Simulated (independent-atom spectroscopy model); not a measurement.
Line intensities are computed for a thin foil, without absorption or detector efficiency. Only a fixed set of main lines is modelled (Kα, Kβ; from Sc Lℓ, Lη, Lα, Lβ1-4,6,15, Lγ1-3; from Gd Mα and Mβ, which are rough), and Siegbahn partners within 80 eV are merged at their weighted mean. Lines under 0.5 % are left out. Conditions: 200 keV beam, spectrum up to 10 keV.

Q: Which composition gives this spectrum?

```csv
energy (keV),relative intensity
0.811,1.5
0.929,24.6
0.949,6.3
1.022,1.2
1.204,4.5
1.245,1.7
1.379,100.0
1.419,42.8
1.482,2.1
1.490,5.9
1.542,0.79
1.694,51.8
1.752,22.2
1.823,3.1
1.902,1.0
2.166,26.9
2.257,9.6
2.329,2.2
2.367,0.65
8.041,23.5
8.905,3.1
```

In this model the signal per atom, relative to the largest, is 0.916 for the peak at 0.929, 0.931 for the peak at 1.379, 0.965 for the peak at 1.694, 1.00 for the peak at 2.166.

A. Rb₂Nb₂CuSe₄
B. Rb₂Nb₂CuSe₂
C. Rb₂NbCuSe₄
D. Rb₂Nb₃Cu₃Se₅

A: C. Assignments: 0.811 Cu Lℓ, 0.929 Cu Lα1,2, 0.949 Cu Lβ1, 1.022 Cu Lβ3,4, 1.204 Se Lℓ, 1.245 Se Lη, 1.379 Se Lα1,2, 1.419 Se Lβ1, 1.482 Rb Lℓ, 1.490 Se Lβ3,4, 1.542 Rb Lη, 1.694 Rb Lα1,2, 1.752 Rb Lβ1, 1.823 Rb Lβ3,4, 1.902 Nb Lℓ, 2.166 Nb Lα1,2, 2.257 Nb Lβ1, 2.329 Nb Lβ3,4, 2.367 Nb Lβ2,15, 8.041 Cu Kα1,2, 8.905 Cu Kβ1,3. Intensity over signal per atom gives Cu 24.6/0.916 ≈ 27, Se 100.0/0.931 ≈ 110, Rb 51.8/0.965 ≈ 54, Nb 26.9/1.00 ≈ 27, in the ratio 1 : 4 : 2 : 1.
